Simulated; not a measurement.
TaC: band structure with PBE

TaC:

```
CELL_PARAMETERS angstrom
0.00000 2.22300 2.22300
2.22300 0.00000 2.22300
2.22300 2.22300 0.00000
ATOMIC_POSITIONS crystal
Ta 0.00000 0.00000 0.00000
C 0.50000 0.50000 0.50000
```

```json
{
 "Program": "unnamed code",
 "Task": "band structure",
 "Functional": "PBE",
 "Potentials or basis": "built-in PAW",
 "Cutoff": "420 eV (not typed: the program's choice for these potentials)",
 "k mesh": "10 × 10 × 10",
 "Occupations": "fermi-dirac, width 0.05 eV",
 "Spin": "no spin polarisation",
 "Path": "[[\"G\", \"X\", \"W\", \"K\", \"G\", \"L\", \"U\", \"W\", \"L\", \"K\"], [\"U\", \"X\"]]",
 "Points for each segment of the path": "14"
}
```

```json
{
  "Pressure": "6.6 GPa",
  "Band gap on the k mesh": "none (metal or under the smearing width)"
}
```

Levels at the corners of the path, in eV from the Fermi level:
```
point  band 4  band 5  band 6  band 7  band 8  band 9  band 10  band 11  band 12  band 13
    Γ  -34.95  -14.80   -1.29   -1.29   -1.29   -0.45    -0.45    -0.45     0.72     0.72
    X  -35.20  -12.72   -4.59   -4.53   -1.73   -1.73     2.70     4.20     4.20     7.03
    W  -35.21  -11.81   -5.27   -4.97   -4.97    1.67     1.67     4.21     5.09     6.51
    K  -35.14  -11.92   -5.88   -4.87   -3.81   -0.57     3.24     4.08     6.39     6.47
    Γ  -34.95  -14.80   -1.29   -1.29   -1.29   -0.45    -0.45    -0.45     0.72     0.72
    L  -35.02  -10.33   -8.73   -5.48   -5.48    2.80     2.80     3.79     5.41    10.08
    U  -35.14  -11.92   -5.88   -4.87   -3.81   -0.57     3.24     4.08     6.39     6.47
    W  -35.21  -11.81   -5.27   -4.97   -4.97    1.67     1.67     4.21     5.09     6.51
    L  -35.02  -10.33   -8.73   -5.48   -5.48    2.80     2.80     3.79     5.41    10.08
    K  -35.14  -11.92   -5.88   -4.87   -3.81   -0.57     3.24     4.08     6.39     6.47
    U  -35.14  -11.92   -5.88   -4.87   -3.81   -0.57     3.24     4.08     6.39     6.47
    X  -35.20  -12.72   -4.59   -4.53   -1.73   -1.73     2.70     4.20     4.20     7.03
```

Wall time 1.3 s on 2 threads of Arm Neoverse V1, on a shared host, peak memory 0.27 GiB.

Caveat: the pressure holds a Pulay correction of +0.3 GPa for the finite cutoff; spin-orbit coupling is left out, which moves the levels of the heavy elements.
